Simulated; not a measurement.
The system is RbAu.

```
Au Rb
1.0
     4.09800    0.00000    0.00000
     0.00000    4.09800    0.00000
     0.00000    0.00000    4.09800
Au Rb
1 1
Direct
  0.00000 0.00000 0.00000
  0.50000 0.50000 0.50000
```

Base run:

- Program: an electronic-structure code
- Functional: HSE06
- Potentials or basis: all-electron PAW datasets made for the crystal
- Cutoff: 270 eV
- Density cutoff: 1080 eV
- k mesh: 6 × 6 × 6
- Occupations: fermi-dirac, width 0.05 eV
- Spin: no spin polarisation

Its results: band gap on the k mesh 0.31 eV, indirect (least direct gap 1.81 eV).

**Question.** The run is repeated on the same cell with these changes: functional from HSE06 to PBE0. What comes out?

**Answer.** Band gap on the k mesh 0.86 eV, indirect (least direct gap 2.38 eV).

Caveats: spin-orbit coupling is left out, which moves the levels of the heavy elements.

A k mesh can miss the band edges.

Not every run made on this cell is shown here.

Wall-clock times with 2 atoms in the input: PBE0 single point, 6.3 min; HSE06 single point, 6.6 min. They ran on one thread of Intel Xeon at 2.7 GHz. The times give a sense of scale, and aren't a controlled comparison. The hosts were shared, so the times are rough. The program was a development build.
